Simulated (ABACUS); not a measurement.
Crystal: GaAgS2.

```
Ag Ga S
1.0
    -2.87700    2.87700    5.14750
     2.87700   -2.87700    5.14750
     2.87700    2.87700   -5.14750
Ag Ga S
2 2 4
Direct
  0.75000 0.25000 0.50000
  0.00000 0.00000 0.00000
  0.25000 0.75000 0.50000
  0.50000 0.50000 0.00000
  0.17900 0.62500 0.05400
  0.87500 0.82100 0.44600
  0.57100 0.12500 0.94600
  0.37500 0.42900 0.55400
```

Base run:

```yaml
Program: ABACUS 3.10.1
Functional: PBE
Potentials_or_basis: PseudoDojo NC SR 0.4.1 PBE standard
Cutoff: 1116 eV
Density_cutoff: 4463 eV
Basis: plane waves
k_mesh: 7 × 7 × 7
Occupations: fermi-dirac, width 0.05 eV
Spin: no spin polarisation
```

Its results: band gap on the k mesh 1.39 eV, direct; pressure 4.1 GPa; largest force 1.081 eV/Å.

Problem. The run is repeated on the same cell with these changes: cutoff from 1116 eV to 1361 eV; density cutoff from 4463 eV to 5442 eV; basis from plane waves to DZP LCAO (the cutoffs set its grid). What comes out?

Solution. Band gap on the k mesh 1.53 eV, direct; pressure 5.6 GPa; largest force 1.308 eV/Å.

Caveats: forces of over 1 eV/Å show positions far from the minimum, so gaps and moduli don't describe the material at rest; the atomic orbitals were generated for these runs and aren't a published set (some runs); the basis of atomic orbitals isn't converged, which shifts pressures, moduli and gaps (some runs).

Timing: of two timed runs behind this (PBE single point; inputs of 8 atoms), the shorter took 20 s of wall time and the longer 1.8 min, on 4 MPI ranks of AMD EPYC 9R45 (Zen 5) or Intel Xeon Platinum 8488C (Sapphire Rapids). Launch command: `OMP_NUM_THREADS=1 mpirun -np 4 abacus > log`. The hosts were shared with other jobs.
